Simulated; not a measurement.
# SnS (Fm-3m): notebook

The runs below take SnS through relaxation of cell and atoms, with RPBE+D3(BJ), RPBE+D4.

Program: an electronic-structure code. These are calculated values, not measurements. Logs are shortened: lines on timing, memory, paths and dates and some standing lists are left out, and cuts for length are marked.

**1. Starting point**

The structure is cubic, space group Fm-3m (No. 225). The conventional cell has a = 5.800 Å, b = 5.800 Å, c = 5.800 Å, α = 90.00°, β = 90.00°, γ = 90.00°. Around Sn (site symmetry m-3m) lie 6 S at 2.90 Å. S (site symmetry m-3m) has 6 Sn at 2.90 Å as nearest neighbours.

Measurements of this composition are mostly on another form, of space group No. 62.

**2. Relaxation of cell and atoms, RPBE+D3(BJ)**

The input, input.yaml:

```yaml
crystal:
  lattice:
    - [0.0, 2.9, 2.9]
    - [2.9, 0.0, 2.9]
    - [2.9, 2.9, 0.0]
  atoms:
    - { symbol: Sn, position: [0.5, 0.5, 0.5] }
    - { symbol: S, position: [0.0, 0.0, 0.0] }
hamiltonian:
  xc: rpbe
  pseudopotentials: { kind: paw }
  dispersion: d3bj
kpoints:
  mp_grid: { grid: [8, 8, 8] }
scf:
  occupations: { method: fermi_dirac, width: 0.05 }
output:
  forces: true
  stress: true
  eigenvalues: true
relax:
  f_tol: 0.01
  max_steps: 40
  cell: { stress_tol: 0.05 }
```

Potentials or basis: built-in PAW.

On the command line:

```
dft run input.yaml --threads 2 --pin off --max-ram 5632MiB --backend cpu --events-out ev --progress --plain --runs-dir out
```

Standard output:

```text
Warning: RAYON_NUM_THREADS=2 ignored (pool sized by the plan → 2); use --threads N
Engine: dft, x86_64-unknown-linux-gnu
Pseudopotentials: kind: paw
Pseudopotential: Sn, paw, valence charge 14, recommended cutoff 420 eV (normal), Sn.paw
Pseudopotential: S, paw, valence charge 6, recommended cutoff 420 eV (normal), S.paw
Functional definition: RPBE
  parameter kappa = 0.804
  parameter beta = 0.06672455060314922
  exchange = rpbe_x(kappa = kappa, mu = beta*pi^2/3)
  correlation = pbe_c(beta = beta)
Crystal: 2 atoms, lattice volume = 48.778 Å³
Basis set: ecut = 420 eV, 941 PW (Γ), exchange–correlation on 60×60×60 points (8 copies of the dense FFT grid, shifted against one another)
Bands: 14, of which v1, the nominal top of the filled ones, is band 10 counted from 1 (9 counted from 0)
Symmetry: 48 space group operations
Space group: Fm-3m (ITA 225), of the structure as read, at distance tolerance 3.7e-5 Å
k-points: 29 of 512
Non-local potential: Sn, projectors of the file, l = 0: 2, l = 1: 2, l = 2: 2, l = 3: 2
Non-local potential: S, projectors of the file, l = 0: 2, l = 1: 2, l = 2: 2
PAW form: soft (Blöchl's): semilocal exchange-correlation on the pseudo side does not see the compensation charge
PAW frozen core: Sn, regenerated for the run's functional, and the local potential with it (the file was generated under x = pbe(κ = 0.804, μ = 0.2195149727645171), c = pbe(β = 0.06672455060314922))
PAW frozen core: S, regenerated for the run's functional, and the local potential with it (the file was generated under x = pbe(κ = 0.804, μ = 0.2195149727645171), c = pbe(β = 0.06672455060314922))
PAW one-centre angular grid: Sn, 590 points (default); XC on 64 Gauss nodes
PAW one-centre angular grid: S, 110 points (default); XC on 64 Gauss nodes
Initial density: superposition of atomic densities (neutral atoms: chi_scale 0, normalization atom), corrected by the library's trained network
Initial wavefunctions: pseudopotential atomic-orbital guess
Functional: x = rpbe, c = pbe(β = 0.06672455060314922)
SCF iter   1: F=—  HF=-6941.889533 eV  |F-HF|=—  |Δ(HF+E_count)|=         —  Δρ=2.71e-3  dr2=3.22e-3  ethr=1.77e-3  ⟨swp⟩=5.7  Hψ=2336  notcnv=0
preconditioner: auto → none  [insulator: Δε(μ)=0.579 eV  Ē_g=17.674 eV  σ=0.050 eV  W_gap=0.99  n_scr=14 (ndim 8)  ℏωp=23.8 eV  f_vac=0.000  D(μ)=0.00/eV (n_scr^D=0)  ε∞_Penn≈2.8]
SCF iter   2: F=—  HF=-6941.887768 eV  |F-HF|=—  |Δ(HF+E_count)|=   1.77e-3  Δρ=1.23e-3  dr2=9.88e-4  ethr=1.61e-5  ⟨swp⟩=2.0  Hψ=893  notcnv=0
SCF iter   3: F=—  HF=-6941.887674 eV  |F-HF|=—  |Δ(HF+E_count)|=   9.38e-5  Δρ=4.23e-4  dr2=9.94e-5  ethr=4.94e-6  ⟨swp⟩=2.6  Hψ=529  notcnv=0
SCF iter   4: F=—  HF=-6941.887677 eV  |F-HF|=—  |Δ(HF+E_count)|=   2.83e-6  Δρ=5.80e-5  dr2=1.36e-6  ethr=4.97e-7  ⟨swp⟩=2.7  Hψ=650  notcnv=0
iter 5 did not close the SCF: its close was put off for the readings that it lacked (scf_convergence_deferred on its scf_iter line)
SCF iter   5: F=-6941.887678 eV  HF=-6941.887678 eV  |F-HF|=9.21e-8  |Δ(HF+E_count)|=   9.20e-7  Δρ=1.47e-5  dr2=9.74e-8  ethr=6.80e-9  ⟨swp⟩=2.0  Hψ=697  notcnv=0
SCF iter   6: F=-6941.887678 eV  HF=-6941.887678 eV  |F-HF|=3.72e-9  |Δ(HF+E_count)|=   2.92e-8  Δρ=2.66e-6  dr2=3.63e-9  ethr=4.87e-10  ⟨swp⟩=2.9  Hψ=1587  notcnv=0
SCF 1 converged in 6 iterations: F = -6941.887678 eV  dr2 = 3.63e-9
relax step   1: F+E_penalty+E_count = -6941.88767821 eV  Δ(F+E_penalty+E_count) = +0.000e0 eV  max|allowed force component| = 4.487e-29 eV/Å  Δτ_max = 0.0000 Å  P = -10.540 GPa  Ω = 48.778 Å³  (6 SCF iters, dr2 threshold 1.00e-7 eV, accepted)
Crystal: 2 atoms, lattice volume = 41.986 Å³
Basis set: ecut = 420 eV, 869 PW (Γ), exchange–correlation on 60×60×60 points (8 copies of the dense FFT grid, shifted against one another)
Initial density: handed on by an earlier stage of this run
Initial wavefunctions: those handed on with the density
iter 1 solved again at ethr=4.89e-5 eV; its pass at ethr=3.10e-3 eV (dr2=9.79e-3 eV) is discarded
SCF iter   1: F=—  HF=-6942.194026 eV  |F-HF|=—  |Δ(HF+E_count)|=         —  Δρ=3.89e-3  dr2=9.28e-3  ethr=4.89e-5  ⟨swp⟩=1.4  Hψ=2917  notcnv=0
preconditioner: auto → none  [insulator: Δε(μ)=0.685 eV  Ē_g=18.219 eV  σ=0.050 eV  W_gap=1.00  n_scr=14 (ndim 8)  ℏωp=25.6 eV  f_vac=0.000  D(μ)=0.00/eV (n_scr^D=0)  ε∞_Penn≈3.0]
SCF iter   2: F=—  HF=-6942.193399 eV  |F-HF|=—  |Δ(HF+E_count)|=   6.27e-4  Δρ=1.97e-3  dr2=2.09e-3  ethr=4.64e-5  ⟨swp⟩=2.3  Hψ=538  notcnv=0
SCF iter   3: F=—  HF=-6942.193676 eV  |F-HF|=—  |Δ(HF+E_count)|=   2.77e-4  Δρ=3.57e-4  dr2=4.47e-5  ethr=1.04e-5  ⟨swp⟩=2.0  Hψ=511  notcnv=0
SCF iter   4: F=—  HF=-6942.193681 eV  |F-HF|=—  |Δ(HF+E_count)|=   5.34e-6  Δρ=6.67e-5  dr2=9.16e-7  ethr=2.24e-7  ⟨swp⟩=2.0  Hψ=696  notcnv=0
iter 5 did not close the SCF: its close was put off for the readings that it lacked (scf_convergence_deferred on its scf_iter line)
SCF iter   5: F=-6942.193684 eV  HF=-6942.193684 eV  |F-HF|=1.42e-9  |Δ(HF+E_count)|=   2.64e-6  Δρ=6.39e-6  dr2=2.14e-8  ethr=4.58e-9  ⟨swp⟩=2.0  Hψ=697  notcnv=0
SCF iter   6: F=-6942.193684 eV  HF=-6942.193684 eV  |F-HF|=3.57e-10  |Δ(HF+E_count)|=   1.45e-8  Δρ=7.14e-7  dr2=1.55e-10  ethr=1.07e-10  ⟨swp⟩=2.1  Hψ=1357  notcnv=0
SCF 2 converged in 6 iterations: F = -6942.193684 eV  dr2 = 1.55e-10
relax step   2: F+E_penalty+E_count = -6942.19368352 eV  Δ(F+E_penalty+E_count) = -3.060e-1 eV  max|allowed force component| = 2.616e-29 eV/Å  Δτ_max = 0.0000 Å  P = -2.720 GPa  Ω = 41.986 Å³  energy of the carried Pulay correction = +1.343e-3 eV  (6 SCF iters, dr2 threshold 2.00e-7 eV, accepted)
Crystal: 2 atoms, lattice volume = 40.050 Å³
Basis set: ecut = 420 eV, 749 PW (Γ), exchange–correlation on 60×60×60 points (8 copies of the dense FFT grid, shifted against one another)
iter 1 solved again at ethr=3.75e-6 eV; its pass at ethr=3.10e-3 eV (dr2=7.50e-4 eV) is discarded
SCF iter   1: F=—  HF=-6942.205000 eV  |F-HF|=—  |Δ(HF+E_count)|=         —  Δρ=1.27e-3  dr2=6.87e-4  ethr=3.75e-6  ⟨swp⟩=2.0  Hψ=2983  notcnv=0
preconditioner: auto → none  [insulator: Δε(μ)=0.572 eV  Ē_g=18.360 eV  σ=0.050 eV  W_gap=0.99  n_scr=14 (ndim 8)  ℏωp=26.2 eV  f_vac=0.000  D(μ)=0.01/eV (n_scr^D=0)  ε∞_Penn≈3.0]
SCF iter   2: F=—  HF=-6942.205072 eV  |F-HF|=—  |Δ(HF+E_count)|=   7.23e-5  Δρ=6.45e-4  dr2=1.65e-4  ethr=3.44e-6  ⟨swp⟩=1.1  Hψ=434  notcnv=0
SCF iter   3: F=—  HF=-6942.205135 eV  |F-HF|=—  |Δ(HF+E_count)|=   6.23e-5  Δρ=9.54e-5  dr2=2.43e-6  ethr=8.27e-7  ⟨swp⟩=2.0  Hψ=521  notcnv=0
iter 4 did not close the SCF: its close was put off for the readings that it lacked (scf_convergence_deferred on its scf_iter line)
SCF iter   4: F=-6942.205135 eV  HF=-6942.205135 eV  |F-HF|=1.09e-7  |Δ(HF+E_count)|=   4.03e-7  Δρ=1.89e-5  dr2=7.84e-8  ethr=1.22e-8  ⟨swp⟩=2.0  Hψ=693  notcnv=0
iter 5 did not close the SCF: its close was put off for the readings that it lacked (scf_convergence_deferred on its scf_iter line)
SCF iter   5: F=-6942.205135 eV  HF=-6942.205135 eV  |F-HF|=1.08e-8  |Δ(HF+E_count)|=   1.55e-7  Δρ=4.13e-6  dr2=1.02e-8  ethr=3.92e-10  ⟨swp⟩=2.0  Hψ=697  notcnv=0
SCF iter   6: F=-6942.205135 eV  HF=-6942.205135 eV  |F-HF|=3.38e-10  |Δ(HF+E_count)|=   4.90e-9  Δρ=8.12e-7  dr2=4.09e-10  ethr=5.12e-11  ⟨swp⟩=2.0  Hψ=1300  notcnv=0
SCF 3 converged in 6 iterations: F = -6942.205135 eV  dr2 = 4.09e-10
relax step   3: F+E_penalty+E_count = -6942.20513508 eV  Δ(F+E_penalty+E_count) = -1.145e-2 eV  max|allowed force component| = 1.706e-29 eV/Å  Δτ_max = 0.0000 Å  P = +1.049 GPa  Ω = 40.050 Å³  energy of the carried Pulay correction = +1.763e-3 eV  (6 SCF iters, dr2 threshold 2.00e-7 eV, accepted)
Crystal: 2 atoms, lattice volume = 40.554 Å³
Basis set: ecut = 420 eV, 821 PW (Γ), exchange–correlation on 60×60×60 points (8 copies of the dense FFT grid, shifted against one another)
iter 1 solved again at ethr=3.38e-7 eV; its pass at ethr=3.10e-3 eV (dr2=6.76e-5 eV) is discarded
SCF iter   1: F=—  HF=-6942.206604 eV  |F-HF|=—  |Δ(HF+E_count)|=         —  Δρ=3.37e-4  dr2=4.60e-5  ethr=3.38e-7  ⟨swp⟩=3.2  Hψ=2925  notcnv=0
preconditioner: auto → none  [insulator: Δε(μ)=0.607 eV  Ē_g=18.299 eV  σ=0.050 eV  W_gap=1.00  n_scr=14 (ndim 8)  ℏωp=26.1 eV  f_vac=0.000  D(μ)=0.01/eV (n_scr^D=0)  ε∞_Penn≈3.0]
SCF iter   2: F=—  HF=-6942.206614 eV  |F-HF|=—  |Δ(HF+E_count)|=   1.08e-5  Δρ=1.72e-4  dr2=1.13e-5  ethr=2.30e-7  ⟨swp⟩=1.0  Hψ=412  notcnv=0
iter 3 did not close the SCF: its close was put off for the readings that it lacked (scf_convergence_deferred on its scf_iter line)
SCF iter   3: F=-6942.206620 eV  HF=-6942.206620 eV  |F-HF|=7.14e-8  |Δ(HF+E_count)|=   5.35e-6  Δρ=2.48e-5  dr2=1.61e-7  ethr=5.65e-8  ⟨swp⟩=2.0  Hψ=521  notcnv=0
iter 4 did not close the SCF: its close was put off for the readings that it lacked (scf_convergence_deferred on its scf_iter line)
SCF iter   4: F=-6942.206620 eV  HF=-6942.206620 eV  |F-HF|=7.49e-9  |Δ(HF+E_count)|=   9.14e-9  Δρ=4.74e-6  dr2=4.74e-9  ethr=8.05e-10  ⟨swp⟩=2.0  Hψ=693  notcnv=0
iter 5 did not close the SCF: its close was put off for the readings that it lacked (scf_convergence_deferred on its scf_iter line)
SCF iter   5: F=-6942.206620 eV  HF=-6942.206620 eV  |F-HF|=5.10e-10  |Δ(HF+E_count)|=   1.01e-8  Δρ=9.22e-7  dr2=5.43e-10  ethr=2.37e-11  ⟨swp⟩=2.0  Hψ=697  notcnv=0
SCF iter   6: F=-6942.206620 eV  HF=-6942.206620 eV  |F-HF|=7.28e-12  |Δ(HF+E_count)|=  2.31e-10  Δρ=1.77e-7  dr2=1.91e-11  ethr=2.72e-12  ⟨swp⟩=1.1  Hψ=1210  notcnv=0
SCF 4 converged in 6 iterations: F = -6942.206620 eV  dr2 = 1.91e-11
relax step   4: F+E_penalty+E_count = -6942.20661969 eV  Δ(F+E_penalty+E_count) = -1.485e-3 eV  max|allowed force component| = 7.783e-29 eV/Å  Δτ_max = 0.0000 Å  P = -0.023 GPa  Ω = 40.554 Å³  energy of the carried Pulay correction = +1.652e-3 eV  (6 SCF iters, dr2 threshold 2.00e-7 eV, accepted)
Basis set: ecut = 420 eV, 821 PW (Γ), exchange–correlation on 54×54×54 points (8 copies of the dense FFT grid, shifted against one another)
Initial wavefunctions: pseudopotential atomic-orbital guess (no wavefunctions were taken with the density)
iter 1 solved again at ethr=3.77e-7 eV; its pass at ethr=3.10e-3 eV (dr2=7.54e-5 eV) is discarded
SCF iter   1: F=—  HF=-6942.204855 eV  |F-HF|=—  |Δ(HF+E_count)|=         —  Δρ=1.90e-4  dr2=1.89e-6  ethr=3.77e-7  ⟨swp⟩=2.9  Hψ=3393  notcnv=0
preconditioner: auto → none  [insulator: Δε(μ)=0.607 eV  Ē_g=18.302 eV  σ=0.050 eV  W_gap=1.00  n_scr=14 (ndim 8)  ℏωp=26.1 eV  f_vac=0.000  D(μ)=0.01/eV (n_scr^D=0)  ε∞_Penn≈3.0]
SCF iter   2: F=—  HF=-6942.204848 eV  |F-HF|=—  |Δ(HF+E_count)|=   7.55e-6  Δρ=9.20e-5  dr2=4.53e-7  ethr=9.46e-9  ⟨swp⟩=2.0  Hψ=688  notcnv=0
SCF iter   3: F=—  HF=-6942.204850 eV  |F-HF|=—  |Δ(HF+E_count)|=   1.99e-6  Δρ=1.58e-5  dr2=1.30e-8  ethr=2.26e-9  ⟨swp⟩=3.0  Hψ=702  notcnv=0
SCF iter   4: F=—  HF=-6942.204850 eV  |F-HF|=—  |Δ(HF+E_count)|=   7.95e-8  Δρ=2.19e-6  dr2=7.85e-10  ethr=6.51e-11  ⟨swp⟩=2.0  Hψ=696  notcnv=0
iter 5 did not close the SCF: its close was put off for the readings that it lacked (scf_convergence_deferred on its scf_iter line)
SCF iter   5: F=-6942.204850 eV  HF=-6942.204850 eV  |F-HF|=1.82e-12  |Δ(HF+E_count)|=  7.45e-10  Δρ=7.22e-8  dr2=1.63e-12  ethr=3.92e-12  ⟨swp⟩=2.0  Hψ=531  notcnv=0
SCF iter   6: F=-6942.204850 eV  HF=-6942.204850 eV  |F-HF|=2.73e-12  |Δ(HF+E_count)|=  3.64e-12  Δρ=1.75e-8  dr2=7.95e-14  ethr=1.00e-12  ⟨swp⟩=4.0  Hψ=1643  notcnv=0
SCF 5 converged in 6 iterations: F = -6942.204850 eV  dr2 = 7.95e-14
relax step   5: F+E_penalty+E_count = -6942.20484994 eV  Δ(F+E_penalty+E_count) = +1.770e-3 eV  max|allowed force component| = 5.469e-29 eV/Å  Δτ_max = 0.0000 Å  P = -0.024 GPa  Ω = 40.554 Å³  stress off target by 2.45e-2 GPa  SCF on the basis re-selected at this cell (its energy is not comparable with the rows above)  (6 SCF iters)
basis re-selected at this cell: Δ(F+E_penalty+E_count) = +1.770e-3 eV, ΔP = -0.002 GPa vs the last step (what re-selecting the basis moved, of the pressure what is left beyond the Pulay correction that the steps carried, after the strain that the cell walked since its last selection, with what the two solves' SCF thresholds leave and, on support functions, any second-order correction that the steps lacked; it is no measure of the basis error at this ecutwfc). The dense FFT grid was sized anew with the basis: this SCF ran on 27×27×27 points, the steps before it on 30×30×30, so part of this shift can come from that change (see relax.cell in the input reference). This SCF's stress stands 2.45e-2 GPa from its target on what of the cell is left free (relax.cell.stress_tol is 5.00e-2 GPa) and its largest allowed force component is 5.47e-29 eV/Å (relax.f_tol is 1.00e-2 eV/Å): within both
SCF converged after 6 iterations
Free energy (F): -6942.204850 eV
Harris-Foulkes:  -6942.204850 eV  (|F-HF|=2.73e-12)
Internal energy: -6942.204693 eV  (E = F + TS)
E sigma→0 (E₀):  -6942.204772 eV
Entropy (-TS):   -0.000157 eV (-0.078 meV/atom)
Fermi energy:    12.091552 eV
--- Per-component energies (eV) ---
  E_band       = -50.020257
  E_kinetic    = 296.824881
  E_local      = -911.722994  (includes V_loc(G=0)·N_el)
  E_nonlocal   = -4.768614
  E_hartree    = 555.448495
  E_xc         = -483.587063
  E_vxc        = -186.565502  (∫ρ·V_xc dr)
  E_paw        = -4744.828887  (= ΣΔE_a)
  E_vpaw       = -354.685028  (= ΣTr[D̂ρ^β])
  E_aug_tail   = 0.000001  (compensation charges beyond the density's cutoff)
  E_ewald      = -1645.918407
  E_disp       = -3.641814  (pairwise vdW)
  E_core_change = -0.010291  (= ΣΔE_core)
  E_smearing   = -0.000157  (= −TS)
  E_closure    = 0.000000  (closes the sum)
  Σ components = -6942.204850   (vs F -6942.204850, Δ=0.00e0)
--- Forces (eV/Å), atoms counted from 1 ---
  atom   1  Sn     0.00000000    -0.00000000    -0.00000000
  atom   2  S     -0.00000000     0.00000000    -0.00000000
  max |Σ_I F_I| component: 9.26e-29 eV/Å
--- Stress (GPa, compression-positive) ---
       -0.024493      -0.000000      -0.000000
       -0.000000      -0.024493      -0.000000
       -0.000000       0.000000      -0.024493
  P = ⅓ Tr σ = -0.0245 GPa (-0.245 kbar)
--- Band table (eV; the first three rows and the last of 29) ---
  k-point 0: bands = ["-10.1269", "-10.1269", "-10.1269", "-10.1235", "-10.1235", "-3.9510", "7.6330", "8.3403", "8.3403", "8.3403", "17.2017", "17.2017", "17.2017", "17.3941"]
  k-point 1: bands = ["-10.1282", "-10.1282", "-10.1262", "-10.1201", "-10.1201", "-3.7842", "6.1038", "8.3640", "8.3640", "9.6867", "15.6883", "15.9829", "15.9829", "17.7462"]
  k-point 2: bands = ["-10.1373", "-10.1373", "-10.1247", "-10.1058", "-10.1058", "-3.3186", "4.3153", "8.4422", "8.4422", "10.8720", "14.2857", "14.4089", "14.4089", "18.1919"]
  k-point 28: bands = ["-10.1951", "-10.1212", "-10.1119", "-10.1119", "-10.0721", "-1.7259", "4.0096", "5.2729", "5.2729", "10.6453", "13.6024", "16.2210", "16.2210", "20.1568"]
--- Relaxed structure (4 steps of the walk, 4 accepted, 1 SCFs on fresh bases) ---
  F+E_penalty+E_count = -6942.20484994 eV   max|allowed force component| = 5.469e-29 eV/Å   (the final SCF, on the basis selected at the relaxed cell)
  cell:  # Å, volume = 40.5539 Å³
    - [1.5700115079105037e-33, 2.726888971188152, 2.726888971188152]
    - [2.726888971188152, 1.305689080683993e-34, 2.726888971188152]
    - [2.726888971188152, 2.726888971188152, -1.0254436216202372e-33]
  atoms:
    - { symbol: Sn, position: [0.49999999999999994, 0.49999999999999994, 0.49999999999999994] }
    - { symbol: S, position: [1.9369985072852578e-35, -1.7986414710505425e-35, -1.798641471052556e-35] }
```

It took 2.1 s on 2 threads of Intel Xeon 6975P-C (Granite Rapids), shared host; peak memory 0.36 GiB.

What came out:

| Item | Value |
| --- | --- |
| Free energy | -6942.2048 eV |
| Relaxed volume | 20.28 Å³/atom |
| Relaxed cell | a = 3.856 Å, b = 3.856 Å, c = 3.856 Å, α = 60.00°, β = 60.00°, γ = 60.00° |
| Space group after relaxing (to 0.05 Å) | Fm-3m (No. 225) |
| Energy gained by relaxing | 158.6 meV/atom |
| Ionic steps | 5 |
| Pressure after relaxing | 0.0 GPa |
| Band gap on the k mesh | 0.61 eV, indirect (least direct gap 0.80 eV) |

Step by step:
| step | energy change (eV) | largest force (eV/Å) | volume (Å³) |
| --- | --- | --- | --- |
| 1 | 0.0000 | 0.0000 | 48.78 |
| 2 | -0.3060 | 0.0000 | 41.99 |
| 3 | -0.3175 | 0.0000 | 40.05 |
| 4 | -0.3189 | 0.0000 | 40.55 |
| 5 | -0.3172 | 0.0000 | 40.55 |

Final structure:
```cif
data_structure
_symmetry_space_group_name_H-M 'P 1'
_symmetry_Int_Tables_number 1
_cell_length_a 3.8564
_cell_length_b 3.8564
_cell_length_c 3.8564
_cell_angle_alpha 60.000
_cell_angle_beta 60.000
_cell_angle_gamma 60.000
_cell_volume 40.55
loop_
_atom_site_label
_atom_site_type_symbol
_atom_site_fract_x
_atom_site_fract_y
_atom_site_fract_z
_atom_site_occupancy
Sn1 Sn 0.50000 0.50000 0.50000 1
S1 S 0.00000 0.00000 0.00000 1
```

Caveat: the volume moved by over 15 %; the plane-wave basis is chosen anew once the cell has moved, so the energies of steps on either side of that aren't comparable; spin-orbit coupling is left out, which moves the levels of the heavy elements; the volume moved by -17 % from the deposited cell, more than functionals usually miss; the PAW data sets come from PBE, with cores solved anew for the run's functional, which leaves a small shift of forces and pressure. A k mesh can miss the band edges.

**3. Relaxation of cell and atoms, RPBE+D4**

Edit input.yaml of step 2 so:

```diff
@@ -11,3 +11,3 @@
   pseudopotentials: { kind: paw }
-  dispersion: d3bj
+  dispersion: d4
 kpoints:
```

Potentials or basis: built-in PAW.

On the command line:

```
dft run input.yaml --threads 2 --pin off --max-ram 5632MiB --backend cpu --events-out ev --progress --plain --runs-dir out
```

Wall time 1.9 s (2 threads of Intel Xeon 6975P-C (Granite Rapids), shared host); peak memory 0.36 GiB.

The run converged. Its results:

```yaml
Free_energy: -6940.5213 eV
Relaxed_volume: 23.80 Å³/atom
Relaxed_cell: a = 4.068 Å, b = 4.068 Å, c = 4.068 Å, α = 60.00°, β = 60.00°, γ = 60.00°
Space_group_after_relaxing_to_0.05_Å: Fm-3m (No. 225)
Energy_gained_by_relaxing: 2.6 meV/atom
Ionic_steps: 4
Pressure_after_relaxing: 0.0 GPa
Band_gap_on_the_k_mesh: 0.65 eV, indirect (least direct gap 0.71 eV)
```

The path:
```csv
step,energy change (eV),largest force (eV/Å),volume (Å³)
1,0.0000,0.0000,48.78
2,-0.0045,0.0000,47.05
3,-0.0054,0.0000,47.61
4,-0.0052,0.0000,47.61
```

Final structure:
```xyz
2
Lattice="0.0000 2.8766 2.8766 2.8766 0.0000 2.8766 2.8766 2.8766 0.0000" Properties=species:S:1:pos:R:3 pbc="T T T"
Sn    2.8766    2.8766    2.8766
S     0.0000    0.0000    0.0000
```

Levels at points of the mesh, in eV from the valence-band top:
```csv
k point,band 7,band 8,band 9,band 10,band 11,band 12,band 13,band 14
"(0.00, 0.00, 0.00)",-4.73,-2.76,-2.76,-2.76,4.93,4.93,4.93,5.85
"(0.00, 0.00, -0.50)",-8.43,-2.54,-2.54,0.00,0.71,1.40,1.40,8.43
"(0.00, -0.50, -0.50)",-6.09,-5.86,-4.18,-4.18,2.93,5.58,5.58,5.66
```

Caveat: the plane-wave basis is chosen anew once the cell has moved, so the energies of steps on either side of that aren't comparable; spin-orbit coupling is left out, which moves the levels of the heavy elements; the PAW data sets come from PBE, with cores solved anew for the run's functional, which leaves a small shift of forces and pressure. A k mesh can miss the band edges.
